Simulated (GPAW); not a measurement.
Crystal: TaRu.

```xyz
2
Lattice="3.1870 0.0000 0.0000 0.0000 3.1870 0.0000 0.0000 0.0000 3.1870" Properties=species:S:1:pos:R:3 pbc="T T T"
Ta    1.5935    1.5935    1.5935
Ru    0.0000    0.0000    0.0000
```

| Quantity | Value |
| --- | --- |
| Program | GPAW 26.7.0 |
| Task | relaxation of cell and atoms |
| Functional | PBEsol |
| Dispersion | D3 |
| Potentials or basis | PAW data sets generated in the run's folder for this functional |
| Cutoff | 600 eV |
| Basis | pw |
| k mesh | 8 × 8 × 8 |
| Occupations | fermi-dirac, width 0.05 eV |
| Spin | no spin polarisation |

At the start: pressure -15.6 GPa; volume 16.19 Å³/atom.

**Question.** Where does the relaxation end?

**Answer.** Over 4 steps the energy falls by 51.8 meV/atom and the volume is 15.18 Å³/atom (-6.2 %); space group Pm-3m (No. 221, to 0.05 Å).

The path:
```csv
step,energy change (eV),largest force (eV/Å),pressure (GPa),volume (Å³)
1,0.0000,0.0000,-15.64,32.37
2,-0.0799,0.0000,-7.98,31.29
3,-0.1034,0.0000,0.65,30.28
4,-0.1037,0.0000,-0.02,30.35
```

Final structure:
```
Ta Ru
1.0
     3.11932    0.00000    0.00000
     0.00000    3.11932    0.00000
     0.00000    0.00000    3.11932
Ta Ru
1 1
Direct
  0.50000 0.50000 0.50000
  0.00000 0.00000 0.00000
```

Caveat: the real-space grid changes only in steps as the cell moves; pairwise dispersion overbinds metals, which lowers pressure and volume.

The PBEsol+D3 cell relaxation behind this (2 atoms in its input) needed 38 s (wall time) on one thread of AMD EPYC 9R45 (Zen 5). The host was shared, so the time is rough.
